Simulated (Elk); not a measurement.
The system is CsBr.

```
Cs Br
1.0
     4.32562    0.00000    0.00000
     0.00000    4.32562    0.00000
     0.00000    0.00000    4.32562
Cs Br
1 1
Direct
  0.00000 0.00000 0.00000
  0.50000 0.50000 0.50000
```

The cell comes from a database or a generator and needn't be the stable form of this composition.

Base run:

```yaml
Program: Elk 11.2.3 (patched build)
Functional: PBE
Potentials_or_basis: APW+lo
rgkmax: 8
k_mesh: 6 × 6 × 6
Occupations: fermi-dirac, width 0.05 eV
Spin: no spin polarisation
```

Its results: band gap on the k mesh 4.44 eV, indirect (least direct gap 4.45 eV).

**Question.** The run is repeated on the same cell with these changes: functional from PBE to PBEsol. What comes out?

**Answer.** Band gap on the k mesh 4.25 eV, indirect (least direct gap 4.25 eV).

Caveats: spin-orbit coupling is left out, which moves the levels of the heavy elements.

Wall times with 2 atoms in the input: PBE band structure, 17 s; PBEsol band structure, 17 s. They ran on 2 threads of Arm Neoverse V2. Launch command: `OMP_NUM_THREADS=2 elk`. Each time covers all that its run computed. The hosts were shared with other jobs.
